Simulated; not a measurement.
**Li₂ZnCl₄: do the settings matter for the field gradients?**

Cell: a COD entry, atoms as given.

Space group Fd-3m:1 (No. 227); a = 10.3458 Å.

| site | Wyckoff | site symmetry | x | y | z |
| --- | --- | --- | --- | --- | --- |
| Li | 16d | .-3m | 0.1250 | 0.1250 | 0.6250 |
| Zn | 8a | -43m | 0.7500 | 0.7500 | 0.2500 |
| Cl | 32e | .3m | 0.8779 | 0.8779 | 0.3779 |

One atom of each set is listed; the run and its k-mesh use a cell of 14 atoms with edges of 7.32, 7.32, 7.32 Å.

Reference run. The numbers come from a DFT calculation (PBE, plane waves and PAW (field gradients read without the response of the frozen cores, which leaves them typically 4 to 6 % off), scalar-relativistic, 420 eV cutoff, Γ-centred 5×5×5 k-points, Fermi–Dirac smearing 0.02 eV).

(1) The input is changed as follows: `scf.n_extra_bands`: not typed → 1; `basis.xc_grid`: not typed → 3. What happens to V_zz (10²¹ V/m²) and η?

Results:

(1) 

```tsv
site	V_zz reference	η reference	V_zz changed	η changed
Li	0.050	0.00	0.050	0.00
Cl	12.31	0.00	12.31	0.00
```

All printed values agree. Sites without a gradient aren't listed. SCF iterations: 7 and 7.

Timing: of two timed runs behind this (inputs of 14 atoms), the shorter needed 7 s of wall time and the longer 7.4 s, on one thread of AMD EPYC 9R14 (Zen 4). Launch command: `dft run input.yaml --threads 1 --pin off --max-ram 3072MiB --backend cpu --events-out ev --progress --plain --runs-dir out`. The hosts were shared, so the times are rough. The program was a development build.
